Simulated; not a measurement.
# Structure relaxation of ZnCdSe2

The calculation used an electronic-structure code, DFT PBE, scalar-relativistic, plane waves, PAW.

The start is a database structure of ZnCdSe2, space group P3m1 (No. 156).

The final relaxation ran on this input, with the default PAW datasets:

```yaml
crystal:
  lattice:
    - [4.2249685155, 0.0, 0.0]
    - [-2.1124842577, 3.6589300646, 0.0]
    - [0.0, 0.0, 6.925334]
  atoms:
    - { symbol: Zn, position: [0.0, 0.0, 0.000126] }
    - { symbol: Cd, position: [0.66666667, 0.33333333, 0.497138] }
    - { symbol: Se, position: [0.66666667, 0.33333333, 0.10854] }
    - { symbol: Se, position: [0.0, 0.0, 0.642196] }
basis:
  ecutwfc: 420
kpoints:
  mp_grid: { grid: [6, 6, 4] }
hamiltonian:
  xc: pbe
scf:
  occupations: { method: gaussian, width: 0.02 }
output:
  forces: true
  stress: true
  eigenvalues: true
relax:
  adjacent_minimum: "off"
  f_tol: 0.01
  max_steps: 80
  cell: { stress_tol: 0.05 }
```

Launched as:

```bash
dft run input.yaml --threads 1 --pin off --max-ram 2560MiB --backend cpu --events-out ev --progress --plain --runs-dir out
```

It took 46 s on 1 thread of Arm Neoverse V2 (shared host), peak memory 0.4 GiB.

The program printed at the end:

```
SCF converged after 6 iterations
Free energy (F): -22514.218019 eV
Harris-Foulkes:  -22514.218019 eV  (|F-HF|=0.00e0)
Internal energy: -22514.218019 eV  (E = F + TS)
E sigma→0 (E₀):  -22514.218019 eV
Fermi energy:    6.973607 eV
--- Per-component energies (eV) ---
  E_band       = -1302.680046
  E_kinetic    = 872.010052
  E_local      = -10993.224495  (includes V_loc(G=0)·N_el)
  E_nonlocal   = -542.985662
  E_hartree    = 5165.808918
  E_xc         = -521.347551
  E_vxc        = -468.612489  (∫ρ·V_xc dr)
  E_paw        = -9735.197168  (= ΣΔE_a)
  E_vpaw       = -501.483846  (= ΣTr[D̂ρ^β])
  E_aug_tail   = -0.001513  (compensation charges beyond the density's cutoff)
  E_ewald      = -6759.280600
  E_smearing   =  0.000000  (= −TS)
  E_closure    = 0.000000  (closes the sum)
  Σ components = -22514.218019   (vs F -22514.218019, Δ=0.00e0)
--- Forces (eV/Å), atoms counted from 1 ---
  atom   1  Zn     0.00000000     0.00000000     0.00269653
  atom   2  Cd     0.00000000     0.00000000    -0.00016745
  atom   3  Se     0.00000000     0.00000000    -0.00102081
  atom   4  Se     0.00000000     0.00000000    -0.00150852
  max |Σ_I F_I| component: 2.49e-7 eV/Å
--- Stress (GPa, compression-positive) ---
       -0.002976       0.000000       0.000000
        0.000000      -0.002976       0.000000
        0.000000       0.000000       0.005297
  P = ⅓ Tr σ = -0.0002 GPa (-0.002 kbar)
--- Relaxed structure (4 steps of the walk, 4 accepted, 1 SCFs on fresh bases) ---
  F+E_penalty+E_count = -22514.21801892 eV   max|allowed force component| = 2.697e-3 eV/Å   (the final SCF, on the basis selected at the relaxed cell)
  cell:  # Å, volume = 106.3331 Å³
    - [4.204504, 0.000000, 0.000000]
    - [-2.102252, 3.641207, 0.000000]
    - [0.000000, 0.000000, 6.945578]
  atoms:
    - { symbol: Zn, position: [0.000000, 0.000000, 0.000490] }
    - { symbol: Cd, position: [0.666667, 0.333333, 0.494476] }
    - { symbol: Se, position: [0.666667, 0.333333, 0.109596] }
    - { symbol: Se, position: [0.000000, 0.000000, 0.643438] }
```

Total energies depend on the potentials used, so only differences within one code and one set of settings carry meaning.

The result has space group P3m1 (No. 156). Around Zn lie 4 Se at 2.48–2.54 Å; around Cd lie 4 Se at 2.64–2.67 Å; Se on Wyckoff site c (1 atom of the primitive cell) is coordinated by 3 Zn at 2.54 Å and 1 Cd at 2.67 Å; Se on Wyckoff site a (1 atom of the primitive cell) has 1 Zn at 2.48 Å and 3 Cd at 2.64 Å.

Against the elements it lies at -0.644 eV/atom. The zero of energy is the elements' standard structures at the same level; no fitted shifts are applied.

Symmetry constrained the relaxation, so the result can be a saddle point.